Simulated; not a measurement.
# YAs: one input, then a changed one

The cell is COD entry 9008767, as deposited and not checked against the literature; nothing was relaxed.

First run: DFT, PBE, all-electron LAPW, scalar-relativistic.

Command: `dft run input.yaml --threads 1 --pin off --max-ram 2048MiB --backend cpu --events-out ev --progress --plain --runs-dir out` The run took 31 s on 1 thread of Arm Neoverse V1 (shared host), peak memory 0.46 GiB.

```yaml
crystal:
  lattice:
    - [0.0, 2.893, 2.893]
    - [2.893, 0.0, 2.893]
    - [2.893, 2.893, 0.0]
  atoms:
    - { symbol: "Y", position: [0.0, 0.0, 0.0] }
    - { symbol: As, position: [0.5, 0.5, 0.5] }
kpoints:
  mp_grid: { grid: [12, 12, 12] }
scf:
  occupations: { method: gaussian, width: 0.05 }
hamiltonian:
  xc: pbe
  pseudopotentials: { kind: all_electron, lapw: { basis_error: 0.00025 } }
output:
  forces: true
  stress: true
  eigenvalues: true
```

Result: converged; pressure 1.60 GPa; no gap on the k mesh; 10 SCF iterations.

The input is then changed:

```diff
@@ -5,10 +5,11 @@
     - [2.893, 2.893, 0.0]
   atoms:
-    - { symbol: "Y", position: [0.0, 0.0, 0.0] }
-    - { symbol: As, position: [0.5, 0.5, 0.5] }
+    - { symbol: "Y", position: [0.0, 0.0, 0.0], spin: 3.0 }
+    - { symbol: As, position: [0.5, 0.5, 0.5], spin: 3.0 }
 kpoints:
   mp_grid: { grid: [12, 12, 12] }
 scf:
   occupations: { method: gaussian, width: 0.05 }
+  n_extra_bands: 2
 hamiltonian:
   xc: pbe
@@ -18,3 +19,5 @@
   stress: true
   eigenvalues: true
+magnetization:
+  spin_polarized: true
```

(1) What does the second run give?

Answers

(1) It was refused before any iteration. The program says:
```
Error: inconsistent input (scf.n_extra_bands): n_bands = 28 cannot host the net starting moment |Σ_I m_I| = 6.0000 μB: with N_el = 52 the majority spin channel must hold (N_el + |M|)/2 = 29.0000 electrons at no more than one per band — at least 29 bands (28 bands cap the reachable moment at 2·n_bands − N_el = 4.0000 μB); raise scf.n_extra_bands until at least 29 bands are solved (omitted, it auto-derives to 35) or lower the seeds (crystal.atoms[].spin / magnetization.per_species / magnetization.initial_magnetization)
```
